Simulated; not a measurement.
**Relaxing Na$_{2}$Te**

The calculation used an electronic-structure code, DFT r2SCAN, scalar-relativistic, plane waves, PAW. Run with 500 eV cutoff, 8×8×8 k-mesh, Gaussian smearing of 0.02 eV, no spin polarisation.

What was changed: relaxed at 60 GPa.

Other phases may be more stable at this pressure.

Command:

```bash
dft run input.yaml --threads 1 --pin off --max-ram 2560MiB --backend cpu --events-out ev --progress --plain --runs-dir out
```

Input:

```yaml
crystal:
  lattice:
    - [0.0, 3.0041025326, 3.0041025326]
    - [3.0041025326, 0.0, 3.0041025326]
    - [3.0041025326, 3.0041025326, 0.0]
  atoms:
    - { symbol: Na, position: [0.25, 0.25, 0.25] }
    - { symbol: Na, position: [0.75, 0.75, 0.75] }
    - { symbol: Te, position: [0.0, 0.0, 0.0] }
basis:
  ecutwfc: 500
kpoints:
  mp_grid: { grid: [8, 8, 8] }
hamiltonian:
  xc: r2scan
scf:
  occupations: { method: gaussian, width: 0.02 }
output:
  forces: true
  stress: true
  eigenvalues: true
relax:
  adjacent_minimum: "off"
  f_tol: 0.008
  max_steps: 50
  cell: { stress_tol: 0.08, p_target: 60.0 }
```

F is the free energy. Steps run on the plane waves of an earlier cell, but the last one, and at times one on the way, on a freshly chosen basis, so a repeated geometry can differ a little in energy. The relaxation lowers the enthalpy F + PV at the target pressure, so F itself can rise.

Steps:

```
step F − F(1) (eV) largest force component (eV/Å) V (Å³/atom) P (GPa)
   1         0.0000                           0.000       18.074    41.38
   2         2.6006                           0.000       15.557    72.14
   3         1.4960                           0.000       16.462    58.88
   4         1.5852                           0.000       16.382    59.94
   5         1.5857                           0.000       16.382    59.93
```

Relaxed structure:

```cif
data_structure
_symmetry_space_group_name_H-M 'P 1'
_symmetry_Int_Tables_number 1
_cell_length_a 4.1115
_cell_length_b 4.1115
_cell_length_c 4.1115
_cell_angle_alpha 60.000
_cell_angle_beta 60.000
_cell_angle_gamma 60.000
_cell_volume 49.14
loop_
_atom_site_label
_atom_site_type_symbol
_atom_site_fract_x
_atom_site_fract_y
_atom_site_fract_z
_atom_site_occupancy
Na1 Na 0.25000 0.25000 0.25000 1
Na2 Na 0.75000 0.75000 0.75000 1
Te1 Te 0.00000 0.00000 0.00000 1
```

Symmetry: Fm-3m, No. 225, cubic system. The conventional cell has a = 5.814 Å, b = 5.814 Å, c = 5.814 Å, α = 90.00°, β = 90.00°, γ = 90.00°. Na (site symmetry -43m) has 4 Te at 2.52 Å as nearest neighbours. Te (site symmetry m-3m) is surrounded by 8 Na at 2.52 Å.

The run converged. Time: 26 s on 1 thread of Arm Neoverse V1, on a shared host, peak memory 0.48 GiB.